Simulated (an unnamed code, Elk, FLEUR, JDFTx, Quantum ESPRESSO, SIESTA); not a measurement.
## GaP: 6 runs at one level of theory

```xyz
2
Lattice="0.0000 2.7252 2.7252 2.7252 0.0000 2.7252 2.7252 2.7252 0.0000" Properties=species:S:1:pos:R:3 pbc="T T T"
Ga    0.0000    0.0000    0.0000
P     4.0879    4.0879    4.0879
```

Alike in all runs: task equation of state; functional LDA; k mesh 8 × 8 × 8; occupations fermi-dirac, width 0.05 eV; no spin polarisation; no spin-orbit coupling. LDA stands for any of its common fits.

```
                                                                                   program and potentials  plane-wave cutoff (eV)         notes  equilibrium volume (Å³/atom)  bulk modulus (GPa)
                                                                               FLEUR, all-electron, FLAPW                       -             -                         19.58                90.3
                                                                  JDFTx, PseudoDojo-SR-LDA-0.4.1-standard                    1088             -                         19.55                90.1
                                                       Quantum ESPRESSO, PseudoDojo 0.4.1 SR LDA standard                    1088             -                         19.55                90.1
                                                                    Elk, all-electron APW+lo, large basis                       -             -                         19.60                90.0
                                                          unnamed, all-electron LAPW, scalar-relativistic                       -             -                         19.59                90.2
SIESTA, files PseudoDojo sr-lda-0.4.1-standard, DZP (energy shift 0.003 Ry; two zetas on semicore shells)                       -  atomic basis                         19.71                88.7
```

The equilibrium volume spans 19.55 (Quantum ESPRESSO, PseudoDojo 0.4.1 SR LDA standard) to 19.71 Å³/atom (SIESTA, files PseudoDojo sr-lda-0.4.1-standard, DZP (energy shift 0.003 Ry; two zetas on semicore shells)), with all-electron results at 19.58 to 19.60. The bulk modulus spans 88.7 (SIESTA, files PseudoDojo sr-lda-0.4.1-standard, DZP (energy shift 0.003 Ry; two zetas on semicore shells)) to 90.3 GPa (FLEUR, all-electron, FLAPW), with all-electron results at 90.0 to 90.3. Rows in atomic bases carry the error of their basis and grid, which can be large.

The functional is the same throughout but for its coding, so the spread measures potentials, basis and numerics; runs on potential files found faulty are left out.

Wall time with 2 atoms in the input: LDA equation of state in the unnamed code, 77 s on one thread. The hosts were shared with other jobs. The unnamed code was a development build. Quantum ESPRESSO was version 7.5.
